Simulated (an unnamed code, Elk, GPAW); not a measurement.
One calculation of AlPt, 3 ways

```xyz
2
Lattice="3.0915 0.0000 0.0000 0.0000 3.0915 0.0000 0.0000 0.0000 3.0915" Properties=species:S:1:pos:R:3 pbc="T T T"
Pt    1.5458    1.5458    1.5458
Al    0.0000    0.0000    0.0000
```

Measurements of this composition are mostly on another form, of space group No. 198.

Alike in all runs: task equation of state; functional PBEsol; k mesh 9 × 9 × 9; occupations fermi-dirac, width 0.05 eV; no spin polarisation; no spin-orbit coupling.

```csv
program and potentials,plane-wave cutoff (eV),notes,equilibrium volume (Å³/atom),bulk modulus (GPa)
"Elk, all-electron APW+lo, large basis",-,-,?,?
"GPAW, PAW data sets generated for this functional",600,-,14.37,200.8
"unnamed code, all-electron LAPW, scalar-relativistic",-,-,14.33,201.8
```

**Question.** Estimate from the other rows what the run with Elk, all-electron APW+lo, large basis gave.

**Answer.** Equilibrium volume 14.34 Å³/atom; bulk modulus 201.8 GPa. The other rows, which needn't bracket it: equilibrium volume 14.33 to 14.37; bulk modulus 200.8 to 201.8.

The unnamed code was a development build.
